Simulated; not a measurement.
# Sn: a listed cell, distorted in several ways

A set of self-consistent runs on Sn under moves of single atoms, random distortions, distortions that keep the symmetry, other functionals, to map its energy surface near the listed cell.

Program: an electronic-structure code. Level of theory: DFT PBE, scalar-relativistic, plane waves, PAW. These are calculated values, not measurements.

## 1. The starting structure

The structure is tetragonal, space group I4_1/amd (No. 141). The conventional cell has a = 5.880 Å, b = 5.880 Å, c = 3.199 Å, α = 90.00°, β = 90.00°, γ = 90.00°. Around Sn (site symmetry -4m2) lie 6 Sn at 3.05 to 3.20 Å.

As a file:

```cif
data_structure
_symmetry_space_group_name_H-M 'I4_1/amd:1'
_symmetry_Int_Tables_number 141
_cell_length_a 5.8803
_cell_length_b 5.8803
_cell_length_c 3.1986
_cell_angle_alpha 90.000
_cell_angle_beta 90.000
_cell_angle_gamma 90.000
_cell_volume 110.60
loop_
_atom_site_label
_atom_site_type_symbol
_atom_site_symmetry_multiplicity
_atom_site_Wyckoff_symbol
_atom_site_fract_x
_atom_site_fract_y
_atom_site_fract_z
_atom_site_occupancy
Sn1 Sn 4 a 0.00000 0.50000 0.25000 1
```

The structure comes from the Materials Project (structure only).

## 2. A random distortion, cell strained

The change: strain xx, yy, zz, yz, xz, xy = -4.5, -2.9, -4.3, +0.5, +0.2, +0.0 %; atoms moved by 0.25 Å root mean square, at most 0.25 Å.

Contents of input.yaml:

```yaml
crystal:
  lattice:
    - [-2.806581678, 2.8644234126, 1.5390021925]
    - [2.8132027882, -2.8486223089, 1.5221257863]
    - [2.8042295656, 2.8462701966, -1.5099536048]
  atoms:
    - { symbol: Sn, position: [0.6611830276, 0.1816208267, 0.4764058891] }
    - { symbol: Sn, position: [0.0888169724, 0.0683791733, 0.0235941109] }
basis:
  ecutwfc: 420
kpoints:
  mp_grid: { grid: [14, 14, 10] }
hamiltonian:
  xc: pbe
scf:
  occupations: { method: gaussian, width: 0.1 }
output:
  forces: true
  stress: true
  eigenvalues: true
  populations: true
```

The run is started by

```sh
> dft run input.yaml --threads 1 --pin off --max-ram 1331MiB --backend cpu --events-out ev --progress --plain --runs-dir out
```

Standard output, cut to the lines that bear on the results:

```text
Warning: RAYON_NUM_THREADS=1 ignored (pool sized by the plan → 1); use --threads N
[...]
Pseudopotentials: kind: paw
Pseudopotential: Sn, paw, valence charge 14, recommended cutoff 420 eV (normal), Sn.paw
Functional definition: PBE
[...]
Crystal: 2 atoms, lattice volume = 49.098 Å³
Basis set: ecut = 420 eV, 955 PW (Γ), exchange–correlation on 60×60×60 points (8 copies of the dense FFT grid, shifted against one another)
Bands: 18, of which v1, the nominal top of the filled ones, is band 14 counted from 1 (13 counted from 0)
Symmetry: 2 space group operations
Space group: P-1 (ITA 2), of the structure as read, at distance tolerance 3.7e-5 Å
k-points: 984 of 1960
[...]
SCF iter   1: F=—  HF=-12047.857885 eV  |F-HF|=—  |Δ(HF+E_count)|=         —  Δρ=9.08e-4  dr2=2.66e-4  ethr=1.77e-3  ⟨swp⟩=5.5  Hψ=88107  notcnv=0
[...]
SCF iter   6: F=-12047.856693 eV  HF=-12047.856693 eV  |F-HF|=7.69e-8  |Δ(HF+E_count)|=   7.31e-7  Δρ=1.44e-5  dr2=6.90e-8  ethr=3.57e-10  ⟨swp⟩=4.4  Hψ=76401  notcnv=0
[...]
SCF converged after 6 iterations
Free energy (F): -12047.856693 eV
[...]
E sigma→0 (E₀):  -12047.854174 eV
Entropy (-TS):   -0.005038 eV (-2.519 meV/atom)
Fermi energy:    12.337580 eV
[...]
--- Forces (eV/Å), atoms counted from 1 ---
  atom   1  Sn     0.05876161     2.22568388     0.26129502
  atom   2  Sn    -0.05876161    -2.22568388    -0.26129502
[...]
--- Stress (GPa, compression-positive) ---
        5.817597      -0.145415      -0.257918
       -0.145415      21.125302       1.516377
       -0.257918       1.516370       9.896719
  P = ⅓ Tr σ = 12.2799 GPa (122.799 kbar)
--- Band table (eV; the first three rows and the last of 984) ---
  k-point 0: bands = ["-9.6872", "-9.4178", "-9.3851", "-9.3821", "-9.2377", "-9.2331", "-9.0591", "-9.0355", "-9.0188", "-8.8417", "0.3165", "8.9514", "9.9789", "10.1365", "14.8510", "19.1194", "19.2235", "19.8691"]
[...]
--- Löwdin populations: 2 sites ---
  site symbol       q [e]
     0     Sn     13.9632
     1     Sn     13.9632
  spilling = 0.002626 (of n_electrons = 28.000000)
```

Run time: 1.8 min. Hardware: 1 thread of an x86-64 CPU, shared host; peak memory 0.88 GiB.

Site by site:

| atom | Löwdin electrons |
| --- | --- |
| Sn1 | 13.96 |
| Sn2 | 13.96 |

## 3. Functional and cell changed: r2SCAN

What differs from the listed cell: strain xx, yy, zz, yz, xz, xy = +5.8, +5.8, -3.2, +0.0, +0.0, +0.0 %.

Contents of input.yaml:

```yaml
crystal:
  lattice:
    - [-3.1118740593, 3.1118740593, 1.5487800391]
    - [3.1118740593, -3.1118740593, 1.5487800391]
    - [3.1118740593, 3.1118740593, -1.5487800391]
  atoms:
    - { symbol: Sn, position: [0.75, 0.25, 0.5] }
    - { symbol: Sn, position: [0.0, 0.0, 0.0] }
basis:
  ecutwfc: 500
kpoints:
  mp_grid: { grid: [14, 14, 14] }
hamiltonian:
  xc: r2scan
scf:
  occupations: { method: gaussian, width: 0.1 }
output:
  forces: true
  stress: true
  eigenvalues: true
```

The run is started by

```sh
> dft run input.yaml --threads 1 --pin off --max-ram 1331MiB --backend cpu --events-out ev --progress --plain --runs-dir out
```

Standard output, cut to the lines that bear on the results:

```text
Warning: RAYON_NUM_THREADS=1 ignored (pool sized by the plan → 1); use --threads N
[...]
[... 1 set-up line as earlier in the session ...]
Pseudopotential: Sn, paw, valence charge 14, recommended cutoff 500 eV (meta_gga), Sn.paw
Functional definition: r2SCAN
[...]
Crystal: 2 atoms, lattice volume = 59.992 Å³
Basis set: ecut = 500 eV, 1521 PW (Γ), exchange–correlation on 144×144×144 points (64 copies of the dense FFT grid, shifted against one another)
Bands: 18, of which v1, the nominal top of the filled ones, is band 14 counted from 1 (13 counted from 0)
Symmetry: 16 space group operations
Space group: I41/amd (ITA 141), of the structure as read, at distance tolerance 3.9e-5 Å
k-points: 244 of 2744
[...]
SCF iter   1: F=—  HF=-12076.916216 eV  |F-HF|=—  |Δ(HF+E_count)|=         —  Δρ=5.26e-3  dr2=7.04e-3  dr2_τ=9.65e-4  ethr=1.77e-3  ⟨swp⟩=5.6  Hψ=22023  notcnv=0
[...]
SCF iter   7: F=-12076.928122 eV  HF=-12076.928122 eV  |F-HF|=1.15e-9  |Δ(HF+E_count)|=   1.33e-7  Δρ=4.38e-6  dr2=1.06e-8  dr2_τ=7.18e-11  ethr=3.57e-10  ⟨swp⟩=5.7  Hψ=19148  notcnv=0
[...]
SCF converged after 7 iterations
Free energy (F): -12076.928122 eV
[...]
E sigma→0 (E₀):  -12076.925546 eV
Entropy (-TS):   -0.005151 eV (-2.576 meV/atom)
Fermi energy:    9.207323 eV
[...]
--- Forces (eV/Å), atoms counted from 1 ---
  atom   1  Sn    -0.00000000     0.00000000     0.00000000
  atom   2  Sn    -0.00000000    -0.00000000     0.00000000
[...]
--- Stress (GPa, compression-positive) ---
       -4.777308       0.000000       0.000000
        0.000000      -4.777308      -0.000000
        0.000000      -0.000000      -0.319803
  P = ⅓ Tr σ = -3.2915 GPa (-32.915 kbar)
--- Band table (eV; the first three rows and the last of 244) ---
  k-point 0: bands = ["-13.0738", "-13.0397", "-13.0342", "-12.9474", "-12.8087", "-12.8087", "-12.8054", "-12.8054", "-12.7815", "-12.7005", "-1.7377", "4.3868", "7.0270", "7.0270", "12.4603", "14.4767", "14.4767", "17.0802"]
[...]
```

It took 64 s on 1 thread of an x86-64 CPU, shared host; peak memory 0.76 GiB.

## 4. One atom moved

The change: atom 1 (Sn) moved by 0.04 Å.

Contents of input.yaml:

```yaml
crystal:
  lattice:
    - [-2.9401404553, 2.9401404553, 1.5993019889]
    - [2.9401404553, -2.9401404553, 1.5993019889]
    - [2.9401404553, 2.9401404553, -1.5993019889]
  atoms:
    - { symbol: Sn, position: [0.7627037084, 0.2648413614, 0.4999642874] }
    - { symbol: Sn, position: [0.0, 0.0, 0.0] }
basis:
  ecutwfc: 420
kpoints:
  mp_grid: { grid: [14, 14, 14] }
hamiltonian:
  xc: pbe
scf:
  occupations: { method: gaussian, width: 0.1 }
output:
  forces: true
  stress: true
  eigenvalues: true
```

The run is started by

```sh
> dft run input.yaml --threads 1 --pin off --max-ram 1331MiB --backend cpu --events-out ev --progress --plain --runs-dir out
```

Standard output:

```text
Warning: RAYON_NUM_THREADS=1 ignored (pool sized by the plan → 1); use --threads N
Engine: dft, x86_64-unknown-linux-gnu
[... 3 set-up lines as earlier in the session ...]
  parameter kappa = 0.804
  parameter beta = 0.06672455060314922
  exchange = pbe_x(kappa = kappa, mu = beta*pi^2/3)
  correlation = pbe_c(beta = beta)
Crystal: 2 atoms, lattice volume = 55.300 Å³
Basis set: ecut = 420 eV, 1109 PW (Γ), exchange–correlation on 60×60×60 points (8 copies of the dense FFT grid, shifted against one another)
Bands: 18, of which v1, the nominal top of the filled ones, is band 14 counted from 1 (13 counted from 0)
[... 1 set-up line as earlier in the session ...]
Space group: P-1 (ITA 2), of the structure as read, at distance tolerance 3.8e-5 Å
k-points: 1376 of 2744
Non-local potential: Sn, projectors of the file, l = 0: 2, l = 1: 2, l = 2: 2, l = 3: 2
PAW form: soft (Blöchl's): semilocal exchange-correlation on the pseudo side does not see the compensation charge
PAW one-centre angular grid: Sn, 590 points (default); XC on 64 Gauss nodes
Initial density: superposition of atomic densities (neutral atoms: chi_scale 0, normalization atom), corrected by the library's trained network
Initial wavefunctions: pseudopotential atomic-orbital guess
Functional: x = pbe(κ = 0.804, μ = 0.2195149727645171), c = pbe(β = 0.06672455060314922)
SCF iter   1: F=—  HF=-12048.334921 eV  |F-HF|=—  |Δ(HF+E_count)|=         —  Δρ=1.03e-3  dr2=3.75e-4  ethr=1.77e-3  ⟨swp⟩=5.5  Hψ=122907  notcnv=0
preconditioner: auto → Kerker (q_TF=auto, 2.436 Å⁻¹)  [metal: Δε(μ)=0.001 eV  Ē_g=20.193 eV  σ=0.100 eV  W_gap=0.00  n_scr=16 (ndim 8)  ℏωp=26.4 eV  f_vac=0.000  D(μ)=1.27/eV (n_scr^D=4)]
SCF iter   2: F=—  HF=-12048.333921 eV  |F-HF|=—  |Δ(HF+E_count)|=   1.00e-3  Δρ=6.30e-4  dr2=1.82e-4  ethr=1.34e-6  ⟨swp⟩=2.0  Hψ=54753  notcnv=0
SCF iter   3: F=—  HF=-12048.333926 eV  |F-HF|=—  |Δ(HF+E_count)|=   4.37e-6  Δρ=3.27e-4  dr2=4.92e-5  ethr=6.51e-7  ⟨swp⟩=2.0  Hψ=43966  notcnv=0
SCF iter   4: F=—  HF=-12048.333941 eV  |F-HF|=—  |Δ(HF+E_count)|=   1.57e-5  Δρ=1.46e-4  dr2=7.85e-6  ethr=1.76e-7  ⟨swp⟩=3.0  Hψ=43616  notcnv=0
SCF iter   5: F=—  HF=-12048.333944 eV  |F-HF|=—  |Δ(HF+E_count)|=   2.68e-6  Δρ=7.76e-5  dr2=1.93e-6  ethr=2.80e-8  ⟨swp⟩=2.0  Hψ=29925  notcnv=0
SCF iter   6: F=—  HF=-12048.333943 eV  |F-HF|=—  |Δ(HF+E_count)|=   9.61e-7  Δρ=2.86e-5  dr2=2.94e-7  ethr=6.88e-9  ⟨swp⟩=2.0  Hψ=38304  notcnv=0
```

It took 2.1 min on 1 thread of an x86-64 CPU, shared host.

Time ran out before the run ended; nothing from it is used below.

## 5. A change within the space group

What differs from the listed cell: strain xx, yy, zz, yz, xz, xy = +0.0, +0.0, -1.5, +0.0, +0.0, +0.0 %.

Contents of input.yaml:

```yaml
crystal:
  lattice:
    - [-2.9395524272, 2.9395524272, 1.5749925987]
    - [2.9395524272, -2.9395524272, 1.5749925987]
    - [2.9395524272, 2.9395524272, -1.5749925987]
  atoms:
    - { symbol: Sn, position: [0.75, 0.25, 0.5] }
    - { symbol: Sn, position: [0.0, 0.0, 0.0] }
basis:
  ecutwfc: 420
kpoints:
  mp_grid: { grid: [14, 14, 14] }
hamiltonian:
  xc: pbe
scf:
  occupations: { method: gaussian, width: 0.1 }
output:
  forces: true
  stress: true
  eigenvalues: true
```

The run is started by

```sh
> dft run input.yaml --threads 1 --pin off --max-ram 1331MiB --backend cpu --events-out ev --progress --plain --runs-dir out
```

Standard output, cut to the lines that bear on the results:

```text
Warning: RAYON_NUM_THREADS=1 ignored (pool sized by the plan → 1); use --threads N
[...]
[... 3 set-up lines as earlier in the session ...]
[...]
Crystal: 2 atoms, lattice volume = 54.438 Å³
Basis set: ecut = 420 eV, 1109 PW (Γ), exchange–correlation on 60×60×60 points (8 copies of the dense FFT grid, shifted against one another)
Bands: 18, of which v1, the nominal top of the filled ones, is band 14 counted from 1 (13 counted from 0)
[... 1 set-up line as earlier in the session ...]
Space group: I41/amd (ITA 141), of the structure as read, at distance tolerance 3.8e-5 Å
k-points: 244 of 2744
[...]
SCF iter   1: F=—  HF=-12048.324383 eV  |F-HF|=—  |Δ(HF+E_count)|=         —  Δρ=1.04e-3  dr2=2.95e-4  ethr=1.77e-3  ⟨swp⟩=5.6  Hψ=21774  notcnv=0
[...]
SCF iter   6: F=-12048.323398 eV  HF=-12048.323398 eV  |F-HF|=4.46e-9  |Δ(HF+E_count)|=   6.00e-7  Δρ=4.97e-6  dr2=8.77e-9  ethr=3.57e-10  ⟨swp⟩=3.7  Hψ=20552  notcnv=0
[...]
SCF converged after 6 iterations
Free energy (F): -12048.323398 eV
[...]
E sigma→0 (E₀):  -12048.320311 eV
Entropy (-TS):   -0.006173 eV (-3.087 meV/atom)
Fermi energy:    10.692918 eV
[...]
--- Forces (eV/Å), atoms counted from 1 ---
  atom   1  Sn    -0.00000000     0.00000000     0.00000000
  atom   2  Sn    -0.00000000     0.00000000     0.00000000
[...]
--- Stress (GPa, compression-positive) ---
        2.035453       0.000000       0.000000
        0.000000       2.035453      -0.000000
        0.000000       0.000000       2.705888
  P = ⅓ Tr σ = 2.2589 GPa (22.589 kbar)
--- Band table (eV; the first three rows and the last of 244) ---
  k-point 0: bands = ["-10.9512", "-10.8870", "-10.8337", "-10.8292", "-10.6664", "-10.6664", "-10.6570", "-10.6570", "-10.5803", "-10.4732", "-0.4148", "6.8903", "8.6663", "8.6663", "13.6180", "16.7721", "16.7721", "17.7779"]
[...]
```

Run time: 24 s. Hardware: 1 thread of an x86-64 CPU, shared host; peak memory 0.49 GiB.

## 6. Summary of results

| step | case | energy (meV/atom) | pressure (GPa) | largest force (eV/Å) | gap on the mesh (eV) |
| --- | --- | --- | --- | --- | --- |
| 2 | a random distortion, cell strained | +0.0 | 12.3 | 2.24 | 0.00 |
| 3 | functional and cell changed: r2SCAN | n/a | -3.3 | 0.00 | 0.00 |
| 4 | one atom moved | timeout |  |  |  |
| 5 | a change within the space group | -233.1* | 2.3 | 0.00 | 0.00 |

Energies are counted from step 2, with the smearing taken to zero; a star marks another k mesh, which can shift energies by itself, so starred rows don't rank against the others. Other atoms or functionals have another zero of energy (n/a). A gap of 0.00 means none on the mesh at this level.

**Reading.** Among the distorted cells of the listed formula and level the largest force, 2.24 eV/Å, comes in step 2, shared by 2 atoms. The distorted cells of the listed formula and level show no gap on the mesh.
